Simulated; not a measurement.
## ScIr₂, one cell by several methods

```yaml
crystal:
  lattice:
    - [0.00000, 3.67400, 3.67400]
    - [3.67400, 0.00000, 3.67400]
    - [3.67400, 3.67400, 0.00000]
  atoms:
    - { symbol: Sc, position: [0.50000, 0.50000, 0.50000] }
    - { symbol: Sc, position: [0.75000, 0.75000, 0.75000] }
    - { symbol: Ir, position: [0.12500, 0.12500, 0.12500] }
    - { symbol: Ir, position: [0.62500, 0.12500, 0.12500] }
    - { symbol: Ir, position: [0.12500, 0.12500, 0.62500] }
    - { symbol: Ir, position: [0.12500, 0.62500, 0.12500] }
```

Atoms are numbered in the order listed.

The geometry is COD entry 2310175, unchecked; take it as a test cell.

Spin–orbit coupling is left out, though it moves levels of the heavy atoms by tenths of an eV or more.

All numbers are computed: DFT, PBE, PAW with the program's default frozen-core files, scalar-relativistic; DFT, PBE, all-electron PAW with datasets made for the crystal, scalar-relativistic; DFT, PBE, all-electron LAPW, scalar-relativistic.

For PAW: a Γ-centred 7×7×7 k mesh, Fermi–Dirac smearing of 0.08 eV, cutoff 420 eV, no spin polarisation. The crystal-made all-electron datasets (AE datasets) take a cutoff of 540 eV at this cell. LAPW targets a basis error of 1 meV/atom. The runs share mesh, smearing and spin set-up. Plane-wave (PAW) pressures include the program's estimate of the Pulay term.

Stress and pressure are positive in compression.

Spin–orbit coupling is left out, which moves gradients at and beside heavy atoms by some per cent and at worst by a factor of two.

In a metal, gradients converge slowly with the k mesh: the values move by tens of per cent from one mesh to another, at times in sign, so only the comparison on one mesh counts.

Levels count from the Fermi level.

```json
{"quantity": "pressure (GPa)", "PAW": "5.17", "AE datasets": "5.14", "LAPW": "5.14"}
{"quantity": "highest filled level at W (eV)", "PAW": "-1.603", "AE datasets": "-1.601", "LAPW": "-1.601"}
{"quantity": "lowest empty level at W (eV)", "PAW": "0.075", "AE datasets": "0.075", "LAPW": "0.075"}
{"quantity": "highest filled level at L (eV)", "PAW": "-0.312", "AE datasets": "-0.312", "LAPW": "-0.312"}
{"quantity": "lowest empty level at L (eV)", "PAW": "0.833", "AE datasets": "0.833", "LAPW": "0.833"}
{"quantity": "highest filled level at Γ (eV)", "PAW": "-0.320", "AE datasets": "-0.320", "LAPW": "-0.320"}
{"quantity": "lowest empty level at Γ (eV)", "PAW": "1.278", "AE datasets": "1.279", "LAPW": "1.279"}
{"quantity": "field gradient Vzz at Ir3 (10²¹ V/m²)", "PAW": "-22.16", "AE datasets": "-21.26", "LAPW": "–"}
```

PAW's pressure differs from the LAPW value by +0.04 GPa.

Run times: 3 timed runs behind this (inputs of 6 atoms) took 14 to 58 s of wall time each, on 2 threads (processor not recorded). The program was a development build.
